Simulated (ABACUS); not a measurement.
## CsI: equation of state with PBE

CsI:

```
Cs I
1.0
     4.56670    0.00000    0.00000
     0.00000    4.56670    0.00000
     0.00000    0.00000    4.56670
Cs I
1 1
Direct
  0.00000 0.00000 0.00000
  0.50000 0.50000 0.50000
```

```
Program             : ABACUS 3.10.1
Task                : equation of state
Functional          : PBE
Potentials or basis : PseudoDojo NC SR 0.4.1 PBE standard
Cutoff              : 966 eV
Density cutoff      : 3864 eV
Basis               : plane waves
k mesh              : 6 × 6 × 6
Occupations         : fermi-dirac, width 0.05 eV
Spin                : no spin polarisation
```

```
Equilibrium volume : 50.76 Å³/atom (rough: see the caveat)
Bulk modulus       : 9.9 GPa (rough)
```

Energy against volume, from the lowest point:
| volume (Å³/atom) | energy (meV/atom) |
| --- | --- |
| 44.762 | 28.12 |
| 45.714 | 19.06 |
| 46.666 | 12.01 |
| 47.619 | 6.77 |
| 48.571 | 3.13 |
| 49.523 | 0.92 |
| 50.476 | 0.00 |

All runs of the series together: 35 s on 4 threads of Intel(R) Xeon(R) 6975P-C (Granite Rapids), on a shared host.

Caveat: the minimum lies near or beyond the end of the volumes run. The run has no spin-orbit coupling, so splittings on Cs, I are missing.
